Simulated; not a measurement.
Computed with DFT PBE, scalar-relativistic, plane waves, PAW. All cells share a 420 eV cutoff and Γ-centred k meshes spaced at most about 0.3 Å⁻¹ (2π included). No spin polarisation.

All energies are static (0 K, no zero-point motion).

Task: Order these relaxed structures of MgZnO2 by energy, lowest first, with the energy over the lowest of them.
A.

```
Mg Zn O
1.0
     3.03970    0.00000    0.00000
     0.00000    3.03970    0.00000
     0.00000    0.00000    4.28769
Mg Zn O
1 1 2
Cartesian
  1.5199 1.5199 2.1438
  0.0000 0.0000 0.0000
  0.0000 0.0000 2.1438
  1.5199 1.5199 0.0000
```

B.

```
Mg Zn O
1.0
     3.28115    0.00000    0.00000
     0.00000    3.28115    0.00000
     0.00000    0.00000    4.54964
Mg Zn O
1 1 2
Direct
  0.50000 0.50000 0.50000
  0.00000 0.00000 0.00000
  0.50000 0.00000 0.25394
  0.00000 0.50000 0.74606
```

Result: B (0 meV/atom), A (29 meV/atom). Forms: B P-4m2; A P4/mmm. Counting O atoms around Mg and Zn (those within 1.25 times the shortest such distance or 1.15 times the sum of covalent radii): B has Mg 4, Zn 4; A has Mg 6, Zn 6. Both come from invented guesses. Shaken at random and relaxed again, B came back. The lowest form computed isn't among them: it has Mg and Zn ordered on wurtzite sites, space group P3m1 (No. 156), 12.3 Å³/atom, is reached from a Materials Project cell and lies 13 meV/atom below the best shown.

Cells without such a test can be saddle points. Some types were kept out of the candidates beforehand, so the set may lack a known form.
